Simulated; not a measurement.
Input, command and steps of a relaxation.

```yaml
crystal:
  lattice:
    - [-7.7365256589, 0.0, -5.0662403107]
    - [7.7365256589, 0.0, -5.0662403107]
    - [0.0, -7.7365256589, 5.0662403107]
  atoms:
    - { symbol: Sn, position: [0.5076601086, 0.0076601086, 0.7406241517] }
    - { symbol: Sn, position: [0.5076601086, 0.5170359569, 0.25] }
    - { symbol: Sn, position: [0.0170359569, 0.0076601086, 0.25] }
    - { symbol: Sn, position: [0.257147482, 0.257147482, 0.75] }
    - { symbol: Sn, position: [0.757147482, 0.757147482, 0.75] }
    - { symbol: Sn, position: [0.7609470461, 0.2609470461, 0.25] }
    - { symbol: Sn, position: [0.0170359569, 0.5170359569, 0.7593758483] }
    - { symbol: Sn, position: [0.7315889163, 0.4855967292, -0.0040078128] }
    - { symbol: Sn, position: [0.9855967292, 0.739604542, 0.5040078128] }
    - { symbol: Sn, position: [0.9855967292, 0.2315889163, -0.0040078128] }
    - { symbol: Sn, position: [0.4885112674, 0.746142516, 0.0076312486] }
    - { symbol: Sn, position: [0.7308800188, 0.9885112674, 0.4923687514] }
    - { symbol: Sn, position: [0.239604542, 0.4855967292, 0.5040078128] }
    - { symbol: Sn, position: [0.246142516, 0.9885112674, 0.0076312486] }
    - { symbol: Sn, position: [0.4885112674, 0.2308800188, 0.4923687514] }
    - { symbol: O, position: [0.7482922453, 0.4990512827, 0.25] }
    - { symbol: O, position: [-0.0067436709, 0.747779871, 0.7483887291] }
    - { symbol: O, position: [-0.0009487173, 0.2482922453, 0.25] }
    - { symbol: O, position: [0.5236963287, 0.7528260561, 0.25], spin: 0.25 }
    - { symbol: O, position: [0.7493911419, -0.0051324, 0.7516112709] }
    - { symbol: O, position: [0.247779871, 0.4932563291, 0.7483887291] }
    - { symbol: O, position: [0.2528260561, 0.0236963287, 0.25], spin: 0.25 }
    - { symbol: O, position: [0.4948676, 0.2493911419, 0.7516112709] }
    - { symbol: O, position: [0.7493911419, 0.747779871, 0.5045235419] }
    - { symbol: O, position: [0.9932563291, 0.9948676, 0.9954764581] }
    - { symbol: O, position: [-0.0009487173, 0.4990512827, 0.5007590374] }
    - { symbol: O, position: [0.5236963287, 0.0236963287, 0.5208702726], spin: 0.25 }
    - { symbol: O, position: [0.7482922453, 0.2482922453, 0.9992409626] }
    - { symbol: O, position: [0.2528260561, 0.7528260561, 0.9791297274], spin: 0.25 }
    - { symbol: O, position: [0.247779871, 0.2493911419, 0.5045235419] }
    - { symbol: O, position: [0.4948676, 0.4932563291, 0.9954764581] }
  host:
    lattice:
      - [3.8682628294, 0.0, 0.0]
      - [0.0, 3.8682628294, 0.0]
      - [0.0, 0.0, 5.0662403107]
    atoms:
      - { symbol: Sn, position: [0.0, 0.5, 0.2287756745] }
      - { symbol: Sn, position: [0.5, 0.0, 0.7712243255] }
      - { symbol: O, position: [0.5, 0.5, 0.0] }
      - { symbol: O, position: [0.0, 0.0, 0.0] }
total_charge: -3
basis:
  ecutwfc: 420
  xc_grid: 2
kpoints:
  mp_grid: { grid: [3, 3, 3], shift: [0.0, 0.0, 0.0] }
hamiltonian:
  xc: pbe
scf:
  occupations: { method: gaussian, width: 0.02 }
output:
  forces: true
  stress: false
  eigenvalues: true
  populations: true
  charged_corrections:
    defect_position: [0.26061216, 0.76061216, 0.25]
    epsilon: [[22.126, 0.0, 0.0], [0.0, 22.126, 0.0], [0.0, 0.0, 11.7743]]
magnetization:
  spin_polarized: true
relax:
  adjacent_minimum: "off"
  f_tol: 0.025
  max_steps: 45
```

```bash
dft run input.yaml --threads 4 --pin off --max-ram 10240MiB --backend cpu --events-out ev --progress --plain --runs-dir out
```

All numbers below come from DFT PBE, scalar-relativistic, plane waves, PAW.

The cell holds a point defect: Sn vacancy (site c), charge −3.

Of 5 frames 5 are shown, positions in Å and forces in eV/Å; the SCF threshold varies from step to step.

```xyz
31
Lattice="-7.7365 0.0000 -5.0662 7.7365 0.0000 -5.0662 0.0000 -7.7365 5.0662" Properties=species:S:1:pos:R:3:forces:R:3 pbc="T T T" step=1 free_energy_over_end_meV_per_atom=1.68
Sn   -3.8683   -5.7299    1.1414    0.0000   -0.0956    0.3167
Sn    0.0725   -1.9341   -3.9248   -0.0956    0.0000    0.3167
Sn   -0.0725   -1.9341    1.1414    0.0956    0.0000    0.3167
Sn    0.0000   -5.8024    1.1941    0.0000    0.0000    0.3349
Sn    0.0000   -5.8024   -3.8721    0.0000    0.0000    0.3349
Sn   -3.8683   -1.9341   -3.9106    0.0000    0.0000    0.4456
Sn    3.8683   -5.8749    1.1414    0.0000    0.0956    0.3167
Sn   -1.9031    0.0310   -6.1869   -0.0156   -0.0156   -0.3077
Sn   -1.9031   -3.8993   -6.1869   -0.0156    0.0156   -0.3077
Sn   -5.8334    0.0310   -6.1869    0.0156   -0.0156   -0.3077
Sn    1.9932   -0.0590   -6.2164   -0.0517    0.0517   -0.3357
Sn    1.9932   -3.8092   -6.2164   -0.0517   -0.0517   -0.3357
Sn    1.9031   -3.8993   -1.1206    0.0156    0.0156   -0.3077
Sn    5.7434   -0.0590   -6.2164    0.0517    0.0517   -0.3357
Sn   -1.9932   -3.8092   -1.1502    0.0517   -0.0517   -0.3357
O    -1.9283   -1.9341   -5.0528    0.0400    0.0000   -0.0067
O     5.8374   -5.7899    0.0372    0.0060   -0.0149   -0.0090
O     1.9283   -1.9341    0.0135   -0.0400    0.0000   -0.0067
O     1.7727   -1.9341   -5.2006    0.0353    0.0000    0.0725
O    -5.8374   -5.8149    0.0372   -0.0060    0.0149   -0.0090
O     1.8991   -5.7899    0.0372   -0.0060   -0.0149   -0.0090
O    -1.7727   -1.9341   -0.1344   -0.0353    0.0000    0.0725
O    -1.8991   -5.8149    0.0372    0.0060    0.0149   -0.0090
O    -0.0125   -3.9033   -5.0290    0.0149   -0.0060   -0.0090
O     0.0125   -7.7015   -5.0290   -0.0149    0.0060   -0.0090
O     3.8683   -3.8741    0.0135    0.0000   -0.0400   -0.0067
O    -3.8683   -4.0297   -0.1344    0.0000    0.0353    0.0725
O    -3.8683   -7.7307    0.0135    0.0000    0.0400   -0.0067
O     3.8683   -7.5751   -0.1344    0.0000   -0.0353    0.0725
O     0.0125   -3.9033    0.0372   -0.0149   -0.0060   -0.0090
O    -0.0125   -7.7015    0.0372    0.0149    0.0060   -0.0090
31
Lattice="-7.7365 0.0000 -5.0662 7.7365 0.0000 -5.0662 0.0000 -7.7365 5.0662" Properties=species:S:1:pos:R:3:forces:R:3 pbc="T T T" step=2 free_energy_over_end_meV_per_atom=1.08
Sn   -3.8683   -5.7460    1.1707    0.0000   -0.0347   -0.2268
Sn    0.0564   -1.9341   -3.8955   -0.0347    0.0000   -0.2268
Sn   -0.0564   -1.9341    1.1707    0.0347    0.0000   -0.2268
Sn    0.0000   -5.8024    1.2295    0.0000    0.0000   -0.2486
Sn    0.0000   -5.8024   -3.8367    0.0000    0.0000   -0.2486
Sn   -3.8683   -1.9341   -3.8398    0.0000    0.0000   -0.3003
Sn    3.8683   -5.8587    1.1707    0.0000    0.0347   -0.2268
Sn   -1.9076    0.0265   -6.2185   -0.0091   -0.0091    0.2519
Sn   -1.9076   -3.8948   -6.2185   -0.0091    0.0091    0.2519
Sn   -5.8289    0.0265   -6.2185    0.0091   -0.0091    0.2519
Sn    1.9874   -0.0532   -6.2486   -0.0288    0.0288    0.1999
Sn    1.9874   -3.8150   -6.2486   -0.0288   -0.0288    0.1999
Sn    1.9076   -3.8948   -1.1522    0.0091    0.0091    0.2519
Sn    5.7491   -0.0532   -6.2486    0.0288    0.0288    0.1999
Sn   -1.9874   -3.8150   -1.1823    0.0288   -0.0288    0.1999
O    -1.9421   -1.9341   -5.0461    0.1187    0.0000    0.0142
O     5.8404   -5.7825    0.0386   -0.0096   -0.0279    0.0037
O     1.9421   -1.9341    0.0201   -0.1187    0.0000    0.0142
O     1.7462   -1.9341   -5.2109    0.1040    0.0000   -0.0472
O    -5.8404   -5.8223    0.0386    0.0096    0.0279    0.0037
O     1.8961   -5.7825    0.0386    0.0096   -0.0279    0.0037
O    -1.7462   -1.9341   -0.1447   -0.1040    0.0000   -0.0472
O    -1.8961   -5.8223    0.0386   -0.0096    0.0279    0.0037
O    -0.0199   -3.9063   -5.0276    0.0279    0.0096    0.0037
O     0.0199   -7.6985   -5.0276   -0.0279   -0.0096    0.0037
O     3.8683   -3.8603    0.0201    0.0000   -0.1187    0.0142
O    -3.8683   -4.0562   -0.1447    0.0000    0.1040   -0.0472
O    -3.8683   -7.7445    0.0201    0.0000    0.1187    0.0142
O     3.8683   -7.5485   -0.1447    0.0000   -0.1040   -0.0472
O     0.0199   -3.9063    0.0386   -0.0279    0.0096    0.0037
O    -0.0199   -7.6985    0.0386    0.0279   -0.0096    0.0037
31
Lattice="-7.7365 0.0000 -5.0662 7.7365 0.0000 -5.0662 0.0000 -7.7365 5.0662" Properties=species:S:1:pos:R:3:forces:R:3 pbc="T T T" step=3 free_energy_over_end_meV_per_atom=0.03
Sn   -3.8683   -5.7349    1.1582    0.0000   -0.0346   -0.0038
Sn    0.0675   -1.9341   -3.9080   -0.0346    0.0000   -0.0038
Sn   -0.0675   -1.9341    1.1582    0.0346    0.0000   -0.0038
Sn    0.0000   -5.8024    1.2151    0.0000    0.0000   -0.0020
Sn    0.0000   -5.8024   -3.8511    0.0000    0.0000   -0.0020
Sn   -3.8683   -1.9341   -3.8740    0.0000    0.0000    0.0444
Sn    3.8683   -5.8699    1.1582    0.0000    0.0346   -0.0038
Sn   -1.9046    0.0295   -6.2022   -0.0053   -0.0053   -0.0006
Sn   -1.9046   -3.8978   -6.2022   -0.0053    0.0053   -0.0006
Sn   -5.8319    0.0295   -6.2022    0.0053   -0.0053   -0.0006
Sn    1.9896   -0.0555   -6.2385   -0.0208    0.0208    0.0017
Sn    1.9896   -3.8128   -6.2385   -0.0208   -0.0208    0.0017
Sn    1.9046   -3.8978   -1.1360    0.0053    0.0053   -0.0006
Sn    5.7469   -0.0555   -6.2385    0.0208    0.0208    0.0017
Sn   -1.9896   -3.8128   -1.1722    0.0208   -0.0208    0.0017
O    -1.9292   -1.9341   -5.0475    0.0257    0.0000    0.0039
O     5.8392   -5.7889    0.0383   -0.0006   -0.0041   -0.0033
O     1.9292   -1.9341    0.0187   -0.0257    0.0000    0.0039
O     1.7646   -1.9341   -5.2068    0.0251    0.0000   -0.0047
O    -5.8392   -5.8159    0.0383    0.0006    0.0041   -0.0033
O     1.8973   -5.7889    0.0383    0.0006   -0.0041   -0.0033
O    -1.7646   -1.9341   -0.1406   -0.0251    0.0000   -0.0047
O    -1.8973   -5.8159    0.0383   -0.0006    0.0041   -0.0033
O    -0.0135   -3.9051   -5.0280    0.0041    0.0006   -0.0033
O     0.0135   -7.6997   -5.0280   -0.0041   -0.0006   -0.0033
O     3.8683   -3.8732    0.0187    0.0000   -0.0257    0.0039
O    -3.8683   -4.0378   -0.1406    0.0000    0.0251   -0.0047
O    -3.8683   -7.7316    0.0187    0.0000    0.0257    0.0039
O     3.8683   -7.5670   -0.1406    0.0000   -0.0251   -0.0047
O     0.0135   -3.9051    0.0383   -0.0041    0.0006   -0.0033
O    -0.0135   -7.6997    0.0383    0.0041   -0.0006   -0.0033
31
Lattice="-7.7365 0.0000 -5.0662 7.7365 0.0000 -5.0662 0.0000 -7.7365 5.0662" Properties=species:S:1:pos:R:3:forces:R:3 pbc="T T T" step=4 free_energy_over_end_meV_per_atom=0.03
Sn   -3.8683   -5.7402    1.1561    0.0000    0.0460   -0.0050
Sn    0.0622   -1.9341   -3.9102    0.0460    0.0000   -0.0050
Sn   -0.0622   -1.9341    1.1561   -0.0460    0.0000   -0.0050
Sn    0.0000   -5.8024    1.2147    0.0000    0.0000   -0.0033
Sn    0.0000   -5.8024   -3.8516    0.0000    0.0000   -0.0033
Sn   -3.8683   -1.9341   -3.8597    0.0000    0.0000    0.0288
Sn    3.8683   -5.8646    1.1561    0.0000   -0.0460   -0.0050
Sn   -1.9083    0.0258   -6.2005    0.0130    0.0130   -0.0110
Sn   -1.9083   -3.8941   -6.2005    0.0130   -0.0130   -0.0110
Sn   -5.8282    0.0258   -6.2005   -0.0130    0.0130   -0.0110
Sn    1.9830   -0.0489   -6.2395    0.0317   -0.0317    0.0122
Sn    1.9830   -3.8194   -6.2395    0.0317    0.0317    0.0122
Sn    1.9083   -3.8941   -1.1342   -0.0130   -0.0130   -0.0110
Sn    5.7535   -0.0489   -6.2395   -0.0317   -0.0317    0.0122
Sn   -1.9830   -3.8194   -1.1732   -0.0317    0.0317    0.0122
O    -1.9266   -1.9341   -5.0392   -0.0134    0.0000   -0.0071
O     5.8405   -5.7893    0.0359   -0.0009    0.0144    0.0038
O     1.9266   -1.9341    0.0270    0.0134    0.0000   -0.0071
O     1.7633   -1.9341   -5.2124   -0.0146    0.0000   -0.0024
O    -5.8405   -5.8155    0.0359    0.0009   -0.0144    0.0038
O     1.8961   -5.7893    0.0359    0.0009    0.0144    0.0038
O    -1.7633   -1.9341   -0.1461    0.0146    0.0000   -0.0024
O    -1.8961   -5.8155    0.0359   -0.0009   -0.0144    0.0038
O    -0.0131   -3.9063   -5.0304   -0.0144    0.0009    0.0038
O     0.0131   -7.6985   -5.0304    0.0144   -0.0009    0.0038
O     3.8683   -3.8758    0.0270    0.0000    0.0134   -0.0071
O    -3.8683   -4.0391   -0.1461    0.0000   -0.0146   -0.0024
O    -3.8683   -7.7290    0.0270    0.0000   -0.0134   -0.0071
O     3.8683   -7.5657   -0.1461    0.0000    0.0146   -0.0024
O     0.0131   -3.9063    0.0359    0.0144    0.0009    0.0038
O    -0.0131   -7.6985    0.0359   -0.0144   -0.0009    0.0038
31
Lattice="-7.7365 0.0000 -5.0662 7.7365 0.0000 -5.0662 0.0000 -7.7365 5.0662" Properties=species:S:1:pos:R:3:forces:R:3 pbc="T T T" step=5 free_energy_over_end_meV_per_atom=0.00
Sn   -3.8683   -5.7363    1.1563    0.0000   -0.0013    0.0014
Sn    0.0661   -1.9341   -3.9099   -0.0013    0.0000    0.0014
Sn   -0.0661   -1.9341    1.1563    0.0013    0.0000    0.0014
Sn    0.0000   -5.8024    1.2130    0.0000    0.0000    0.0026
Sn    0.0000   -5.8024   -3.8532    0.0000    0.0000    0.0026
Sn   -3.8683   -1.9341   -3.8592    0.0000    0.0000   -0.0079
Sn    3.8683   -5.8685    1.1563    0.0000    0.0013    0.0014
Sn   -1.9074    0.0267   -6.2011   -0.0002   -0.0002    0.0013
Sn   -1.9074   -3.8950   -6.2011   -0.0002    0.0002    0.0013
Sn   -5.8291    0.0267   -6.2011    0.0002   -0.0002    0.0013
Sn    1.9870   -0.0529   -6.2393   -0.0003    0.0003   -0.0014
Sn    1.9870   -3.8154   -6.2393   -0.0003   -0.0003   -0.0014
Sn    1.9074   -3.8950   -1.1349    0.0002    0.0002    0.0013
Sn    5.7495   -0.0529   -6.2393    0.0003    0.0003   -0.0014
Sn   -1.9870   -3.8154   -1.1731    0.0003   -0.0003   -0.0014
O    -1.9274   -1.9341   -5.0408   -0.0018    0.0000    0.0011
O     5.8395   -5.7890    0.0361    0.0005    0.0012   -0.0012
O     1.9274   -1.9341    0.0254    0.0018    0.0000    0.0011
O     1.7654   -1.9341   -5.2102    0.0008    0.0000    0.0006
O    -5.8395   -5.8158    0.0361   -0.0005   -0.0012   -0.0012
O     1.8971   -5.7890    0.0361   -0.0005    0.0012   -0.0012
O    -1.7654   -1.9341   -0.1440   -0.0008    0.0000    0.0006
O    -1.8971   -5.8158    0.0361    0.0005   -0.0012   -0.0012
O    -0.0134   -3.9053   -5.0302   -0.0012   -0.0005   -0.0012
O     0.0134   -7.6995   -5.0302    0.0012    0.0005   -0.0012
O     3.8683   -3.8750    0.0254    0.0000    0.0018    0.0011
O    -3.8683   -4.0370   -0.1440    0.0000    0.0008    0.0006
O    -3.8683   -7.7298    0.0254    0.0000   -0.0018    0.0011
O     3.8683   -7.5678   -0.1440    0.0000   -0.0008    0.0006
O     0.0134   -3.9053    0.0361    0.0012   -0.0005   -0.0012
O    -0.0134   -7.6995    0.0361   -0.0012    0.0005   -0.0012
```

It took 8.4 min on 4 threads of Intel(R) Xeon(R) Processor @ 2.50GHz (Skylake/Cascade Lake) (shared host), peak memory 2.8 GiB.

The relaxation kept the symmetry at the defect while a level is partly filled, so a distortion that splits the level (Jahn–Teller) was held off and may lie lower. The cell is also small for a charged defect.